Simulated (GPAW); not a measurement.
A calculation with GPAW 26.7.0 of HoAg (ASE script, structure typed inline):

run.py

```python
from ase import Atoms
from ase.dft.bandgap import bandgap
from ase.io import write
from ase.units import GPa
from gpaw import GPAW, PW

atoms = Atoms(['Ho', 'Ag'],
              cell=[[3.6, 0.0, 0.0],
                    [0.0, 3.6, 0.0],
                    [0.0, 0.0, 3.6]],
              scaled_positions=[[0.5, 0.5, 0.5],
                                [0.0, 0.0, 0.0]],
              pbc=True)
atoms.set_initial_magnetic_moments([4.0, 0.0])

calc = GPAW(mode=PW(800),
            xc='PBE',
            kpts={'size': (7, 7, 7), 'gamma': True},
            occupations={'name': 'fermi-dirac', 'width': 0.05},
            nbands=36,
            convergence={'density': 1e-05, 'energy': 1e-05},
            maxiter=150,
            txt='gpaw.txt')
atoms.calc = calc
energy = atoms.get_potential_energy()
forces = atoms.get_forces()
stress = atoms.get_stress()
calc.write('gs.gpw')
write('result.traj', atoms)
print(f'Energy: {energy:.6f} eV')
print('Forces (eV/A):')
print(forces.round(4))
print('Stress (GPa):', (stress / GPa).round(3))
print('Moments:', calc.get_magnetic_moments().round(3))
print('Fermi level:', round(calc.get_fermi_level(), 4), 'eV')
print(f'Gap: {bandgap(calc)[0]:.4f} eV, direct: {bandgap(calc, direct=True)[0]:.4f} eV')
```

Potentials or basis: GPAW PAW data sets (gpaw-data 1.2.1), pw.

The run is started by

```sh
$ OMP_NUM_THREADS=1 python run.py
```

Question: Write the same calculation in another form: native input, Cartesian positions.

Answer: As run:

run.py

```python
from ase.io import read
from gpaw import PW
from gpaw.dft import DFT

atoms = read('HoAg.xyz')
atoms.set_initial_magnetic_moments([4.0, 0.0])

dft = DFT(atoms,
          mode=PW(800),
          xc='PBE',
          kpts={'size': (7, 7, 7), 'gamma': True},
          occupations={'name': 'fermi-dirac', 'width': 0.05},
          nbands=36,
          convergence={'density': 1e-05, 'energy': 1e-05},
          maxiter=150,
          txt='gpaw.txt')
print(f'Energy: {dft.calculate_energy():.6f} eV')
print('Forces (eV/A):')
print(dft.calculate_forces().round(4))
print('Stress (eV/A^3):', dft.calculate_stress().round(6))
print('Moments:', dft.magmoms()[1].round(3))
dft.write_gpw_file('gs.gpw')
```

HoAg.xyz

```xyz
2
Lattice="3.6000000000 0.0000000000 0.0000000000 0.0000000000 3.6000000000 0.0000000000 0.0000000000 0.0000000000 3.6000000000" Properties=species:S:1:pos:R:3 pbc="T T T"
Ho     1.8000000000      1.8000000000      1.8000000000
Ag     0.0000000000      0.0000000000      0.0000000000
```

Potentials or basis: GPAW PAW data sets (gpaw-data 1.2.1), pw.

Command:

```sh
$ OMP_NUM_THREADS=1 python run.py
```

Both were run:

|  | ASE script, structure typed inline | native input, Cartesian positions |
| --- | --- | --- |
| Pressure | 3.5 GPa | 3.5 GPa |
| Band gap on the k mesh | none (metal or under the smearing width) | none (metal or under the smearing width) |
| Net moment | 3.39 μB per cell | 3.39 μB per cell |
| Site moments | Ho +3.44; Ag -0.02 μB | Ho +3.44; Ag -0.02 μB |

Keys that steer only the numerical path or the files written may differ.

Caveat: one-centre terms of the f shell are cut off; the magnetic or orbital state may not be the lowest; spin-orbit coupling is left out, which moves the levels of the heavy elements; without U or exact exchange the f levels are misplaced, which can close gaps and shift moments and volumes.

Timing: of two timed runs behind this (PBE single point; inputs of 2 atoms), the shorter needed 91 s of wall time and the longer 1.7 min, on one thread of Arm Neoverse V2. The hosts were shared with other jobs, which can slow a run.
